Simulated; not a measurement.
## GdRh: equation of state with PBE

GdRh:

```
CELL_PARAMETERS angstrom
3.43500 0.00000 0.00000
0.00000 3.43500 0.00000
0.00000 0.00000 3.43500
ATOMIC_POSITIONS crystal
Gd 0.00000 0.00000 0.00000
Rh 0.50000 0.50000 0.50000
```

```
Program             : unnamed code
Task                : equation of state
Functional          : PBE
Potentials or basis : built-in PAW
Cutoff              : 420 eV
Density cutoff      : 1680 eV
k mesh              : 8 × 8 × 8
Occupations         : fermi-dirac, width 0.05 eV
Spin                : collinear spin, ferromagnetic start
Starting moments    : [7.0, 0.6] μB
```

```json
{
  "Equilibrium volume": "20.79 Å³/atom",
  "Bulk modulus": "102 GPa",
  "Pressure derivative of the bulk modulus": "4.4"
}
```

Energy against volume, from the lowest point:
```
volume (Å³/atom)  energy (meV/atom)
          19.049              53.89
          19.455              30.42
          19.860              14.10
          20.265               4.17
          20.670               0.00
          21.076               1.03
          21.481               6.74
```

All runs of the series together: 41 s on 2 threads of Intel(R) Xeon(R) Processor @ 2.70GHz, on a shared host.

Caveat: without U or exact exchange the f levels are misplaced, which can close gaps and shift moments and volumes. Zero-point motion and thermal expansion aren't in these numbers.
